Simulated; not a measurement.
Input of a run:

input.yaml

```yaml
crystal:
  lattice:
    - [4.9165578074, 0.0, 0.0]
    - [-2.4582789037, 4.2578639604, 0.0]
    - [0.0, 0.0, 5.4316252501]
  atoms:
    - { symbol: Si, position: [0.46879823, 0.0, 0.6666666667] }
    - { symbol: Si, position: [0.53120177, 0.53120177, 0.0] }
    - { symbol: Si, position: [0.0, 0.46879823, 0.3333333333] }
    - { symbol: O, position: [0.73143979, 0.14453836, 0.4521804] }
    - { symbol: O, position: [0.85546164, 0.58690143, 0.1188470667] }
    - { symbol: O, position: [0.41309857, 0.26856021, 0.7855137333] }
    - { symbol: O, position: [0.26856021, 0.41309857, 0.2144862667] }
    - { symbol: O, position: [0.58690143, 0.85546164, 0.8811529333] }
    - { symbol: O, position: [0.14453836, 0.73143979, 0.5478196] }
hamiltonian:
  xc: pbe
  pseudopotentials: { kind: paw }
kpoints:
  mp_grid: { grid: [5, 5, 4] }
scf:
  occupations: { method: fermi_dirac, width: 0.05 }
output:
  forces: true
  stress: true
  eigenvalues: true
relax:
  f_tol: 0.01
  max_steps: 40
  cell: { stress_tol: 0.05, p_target: 5.0 }
```

Potentials or basis: built-in PAW.

Command:

```console
$ dft run input.yaml --threads 4 --pin off --max-ram 11264MiB --backend cpu --events-out ev --progress --plain --runs-dir out
```

(1) Predict the space group after relaxing (to 0.05 Å).

(2) What does it give for the band gap on the k mesh?

Results:

(1) P3_221 (No. 154).

(2) 6.02 eV, indirect (least direct gap 6.23 eV).

Caveat: odd divisions of the mesh miss points on the zone boundary, where band edges often lie, so the gap on the mesh can be too wide; the plane-wave basis is chosen anew once the cell has moved, so the energies of steps on either side of that aren't comparable.

A run of the PBE cell relaxation behind this (9 atoms in its input) needed 16 s on 4 threads of Arm Neoverse V2, with a peak memory of 0.41 GiB. The host was shared, and the program was a development build.
